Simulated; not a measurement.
# MnPt3: convergence and cost

The task here is to estimate one member of a computed series from the others.

Program: an electronic-structure code. Level of theory: DFT PBEsol, scalar-relativistic, plane waves, PAW. These are calculated values, not measurements.

1 further run of the same task is left out (set aside as unsound or not needed). Runs told in other sessions of the task aren't counted.

## The starting structure

The structure is cubic, space group Pm-3m (No. 221). Conventional cell: a = 3.897 Å, b = 3.897 Å, c = 3.897 Å, α = 90.00°, β = 90.00°, γ = 90.00°. Mn (site symmetry m-3m) is surrounded by 12 Pt at 2.76 Å. Pt (site symmetry 4/mmm) has 4 Mn at 2.76 Å and 8 Pt at 2.76 Å in its first shell of neighbours.

Structure file:

```cif
data_structure
_symmetry_space_group_name_H-M 'P 1'
_symmetry_Int_Tables_number 1
_cell_length_a 3.8970
_cell_length_b 3.8970
_cell_length_c 3.8970
_cell_angle_alpha 90.000
_cell_angle_beta 90.000
_cell_angle_gamma 90.000
_cell_volume 59.18
loop_
_atom_site_label
_atom_site_type_symbol
_atom_site_fract_x
_atom_site_fract_y
_atom_site_fract_z
_atom_site_occupancy
Mn1 Mn 0.00000 0.00000 0.00000 1
Pt1 Pt 0.00000 0.50000 0.50000 1
Pt2 Pt 0.50000 0.00000 0.50000 1
Pt3 Pt 0.50000 0.50000 0.00000 1
```

The structure comes from the Crystallography Open Database; it is used as listed.

## The base run, which the others are set against

File input.yaml:

```yaml
crystal:
  lattice:
    - [3.897, 0.0, 0.0]
    - [0.0, 3.897, 0.0]
    - [0.0, 0.0, 3.897]
  atoms:
    - { symbol: Mn, position: [0.0, 0.0, 0.0], spin: 4.1 }
    - { symbol: Pt, position: [0.0, 0.5, 0.5], spin: 0.13 }
    - { symbol: Pt, position: [0.5, 0.0, 0.5], spin: 0.13 }
    - { symbol: Pt, position: [0.5, 0.5, 0.0], spin: 0.13 }
basis:
  ecutwfc: 420
kpoints:
  mp_grid: { grid: [12, 12, 12] }
hamiltonian:
  xc: pbesol
scf:
  occupations: { method: gaussian, width: 0.1 }
output:
  forces: true
  stress: true
  eigenvalues: true
  populations: true
magnetization:
  spin_polarized: true
```

It was run beforehand and gave: -10255.3620 eV/atom at zero smearing, pressure -4.43 GPa, largest force 0.000 eV/Å, no gap on the mesh, site moments Mn +3.73, Pt +0.15 (×3) μB, in 11 SCF cycles and 70 s.

The first run:

File input.yaml:

```yaml
crystal:
  lattice:
    - [3.897, 0.0, 0.0]
    - [0.0, 3.897, 0.0]
    - [0.0, 0.0, 3.897]
  atoms:
    - { symbol: Mn, position: [0.0, 0.0, 0.0], spin: 4.11 }
    - { symbol: Pt, position: [0.0, 0.5, 0.5], spin: 0.16 }
    - { symbol: Pt, position: [0.5, 0.0, 0.5], spin: 0.16 }
    - { symbol: Pt, position: [0.5, 0.5, 0.0], spin: 0.16 }
basis:
  ecutwfc: 420
kpoints:
  mp_grid: { grid: [1, 1, 1] }
hamiltonian:
  xc: pbesol
scf:
  occupations: { method: gaussian, width: 0.1 }
output:
  forces: true
  stress: true
  eigenvalues: true
  populations: true
magnetization:
  spin_polarized: true
```

On the command line:

```console
dft run input.yaml --threads 1 --pin off --max-ram 2560MiB --backend cpu --events-out ev --progress --plain --runs-dir out
```

Steps of the session up to this table: K-point mesh set to 1×1×1; K-point mesh set to 2×2×2; K-point mesh: 4×4×4; K-point mesh set to 6×6×6; K-point mesh: 8×8×8; K-point mesh set to 10×10×10; K-point mesh set to 14×14×14; K-point mesh: 16×16×16; K-point mesh: 18×18×18.

One of the session's tables, all rows but one given; the rest of the session is left out.

It belongs to the step «What the k-point mesh changes». 

```
    mesh  ΔE (meV/atom)  pressure (GPa)  cell moment (μB)
   1×1×1           3546           59.28             11.00
   2×2×2           41.3           -5.54              4.29
   4×4×4           10.3           -5.23              4.37
   6×6×6           8.69           -4.15              4.12
   8×8×8              ?               ?                 ?
10×10×10           2.11           -4.35              4.21
12×12×12          -0.75           -4.43              4.19
14×14×14           0.50           -4.36              4.24
16×16×16          -0.28           -4.40              4.21
18×18×18           0.00           -4.42              4.21
```

Q: Estimate the row for 8×8×8 from the others.

As computed: ΔE (meV/atom): -3.72; pressure (GPa): -4.58; cell moment (μB): 4.19. In the column «ΔE (meV/atom)» it is the lowest.

Caveats from the session: The error changes sign along the series, since a k mesh isn't variational, and a metal needs dense meshes to resolve its Fermi surface. Warnings in the runs' records: stability check not made.

Timing: 10 of the runs behind this (PBEsol single point; inputs of 4 atoms) took 4.4 s to 3.2 min of wall time each (median 34 s), on one thread of Arm Neoverse V1 or Intel Xeon at 2.5 GHz (Skylake/Cascade Lake). The hosts were shared, so the times are rough. The program was a development build.
